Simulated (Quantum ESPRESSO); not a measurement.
Wanted: the native input for a Quantum ESPRESSO 7.5 run.

| Quantity | Value |
| --- | --- |
| Task | single point |
| Functional | PBE |
| Potentials or basis | SSSP 1.3 efficiency PBE |
| Cutoff | 748 eV |
| Density cutoff | 5987 eV |
| k mesh | 6 × 6 × 6 |
| Occupations | fermi-dirac, width 0.05 eV |
| Spin | no spin polarisation |
| Mixing beta | 0.5 |
| Most SCF iterations | 120 |
| SCF threshold | 1.2e-09 Ry |

The system is Si.

```
Si
1.0
    -3.33608    3.33608    3.33608
     3.33608   -3.33608    3.33608
     3.33608    3.33608   -3.33608
Si
6
Direct
  0.50111 0.75166 0.25215
  0.24558 0.74916 0.49462
  0.25694 0.50591 0.75117
  0.50100 0.24745 0.74328
  0.75121 0.50481 0.24965
  0.75148 0.25699 0.49865
```

This isn't the form of Si at room conditions, which is diamond.

The cell isn't the ideal one: atoms moved at random, drawn with an rms of 0.05 Å.

One way to write it, as run:

pw.in

```
&CONTROL
  calculation = 'scf'
  prefix = 'pwscf'
  outdir = './tmp'
  pseudo_dir = './pseudo'
  tprnfor = .true.
  tstress = .true.
  disk_io = 'nowf'
/
&SYSTEM
  ibrav = 0
  nat = 6
  ntyp = 1
  ecutwfc = 55
  ecutrho = 440
  nbnd = 19
  occupations = 'smearing'
  smearing = 'fd'
  degauss = 0.00367493
/
&ELECTRONS
  conv_thr = 1.2d-09
  electron_maxstep = 120
  mixing_beta = 0.5
/
ATOMIC_SPECIES
Si    28.0850 Si.pbe-n-rrkjus_psl.1.0.0.UPF
CELL_PARAMETERS angstrom
  -3.3360831900    3.3360831900    3.3360831900
   3.3360831900   -3.3360831900    3.3360831900
   3.3360831900    3.3360831900   -3.3360831900
ATOMIC_POSITIONS crystal
Si     0.5011050000    0.7516610000    0.2521510000
Si     0.2455790000    0.7491610000    0.4946220000
Si     0.2569390000    0.5059100000    0.7511720000
Si     0.5009960000    0.2474460000    0.7432780000
Si     0.7512140000    0.5048140000    0.2496510000
Si     0.7514790000    0.2569920000    0.4986460000
K_POINTS automatic
6 6 6 0 0 0
```

Potentials or basis: SSSP 1.3 efficiency PBE.

Command:

```bash
$ OMP_NUM_THREADS=1 pw.x -in pw.in > pw.out
```

Results of the run:

The pressure is 1.9 GPa. The largest force is 0.460 eV/Å and the band gap on the k mesh is none (metal or under the smearing width).

It took 6.3 min on 1 thread of Arm Neoverse V2, on a shared host, peak memory 0.8 GiB.
